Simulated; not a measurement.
Here is a calculation.

File input.yaml:

```yaml
crystal:
  lattice:
    - [0.0, 2.23455, 2.23455]
    - [2.23455, 0.0, 2.23455]
    - [2.23455, 2.23455, 0.0]
  atoms:
    - { symbol: Nb, position: [0.0, 0.0, 0.0] }
    - { symbol: C, position: [0.5, 0.5, 0.5] }
hamiltonian:
  xc: pbe
  pseudopotentials: { kind: paw_fr }
magnetization:
  noncollinear: true
  spin_orbit: true
kpoints:
  mp_grid: { grid: [7, 7, 7] }
  band_path:
    path:
      - [[0.0, 0.0, 0.0], [0.5, 0.0, 0.5], [0.5, 0.25, 0.75], [0.375, 0.375, 0.75], [0.0, 0.0, 0.0], [0.5, 0.5, 0.5], [0.625, 0.25, 0.625], [0.5, 0.25, 0.75], [0.5, 0.5, 0.5], [0.375, 0.375, 0.75]]
      - [[0.625, 0.25, 0.625], [0.5, 0.0, 0.5]]
    npoints: 14
scf:
  occupations: { method: fermi_dirac, width: 0.05 }
  n_extra_bands: 6
output:
  forces: true
  stress: true
  eigenvalues: true
  fatbands: false
```

Potentials or basis: built-in PAW.

Command:

```sh
$ dft run input.yaml --threads 2 --pin off --max-ram 5632MiB --backend cpu --events-out ev --progress --plain --runs-dir out
```

Question: Estimate the pressure.

Answer: 3.3 GPa.

Question: What does it give for the band gap on the k mesh?

Answer: None (metal or under the smearing width).

Levels at the corners of the path, in eV from the Fermi level:
```
point  band 12  band 13  band 14  band 15  band 16  band 17  band 18  band 19  band 20  band 21
    Γ    -1.45    -1.45    -1.45    -1.35    -1.35    -0.36    -0.36    -0.28    -0.28    -0.28
    X    -4.28    -3.95    -3.95    -1.47    -1.47    -1.33    -1.33     1.88     1.88     3.07
    W    -4.73    -4.55    -4.55    -4.40    -4.40     1.44     1.44     1.44     1.44     3.13
    K    -5.26    -4.31    -4.31    -3.59    -3.59    -0.40    -0.40     2.37     2.37     3.32
    Γ    -1.45    -1.45    -1.45    -1.35    -1.35    -0.36    -0.36    -0.28    -0.28    -0.28
    L    -7.65    -5.24    -5.24    -5.20    -5.20     2.02     2.02     2.03     2.03     3.47
    U    -5.26    -4.31    -4.31    -3.59    -3.59    -0.40    -0.40     2.37     2.37     3.32
    W    -4.73    -4.55    -4.55    -4.40    -4.40     1.44     1.44     1.44     1.44     3.13
    L    -7.65    -5.24    -5.24    -5.20    -5.20     2.02     2.02     2.03     2.03     3.47
    K    -5.26    -4.31    -4.31    -3.59    -3.59    -0.40    -0.40     2.37     2.37     3.32
    U    -5.26    -4.31    -4.31    -3.59    -3.59    -0.40    -0.40     2.37     2.37     3.32
    X    -4.28    -3.95    -3.95    -1.47    -1.47    -1.33    -1.33     1.88     1.88     3.07
```

Timing: the PBE band structure with spin-orbit coupling behind this (2 atoms in its input) took 4 s of wall time on 2 threads of Arm Neoverse V2, with a peak memory of 0.34 GiB. The host was shared, and the program was a development build.
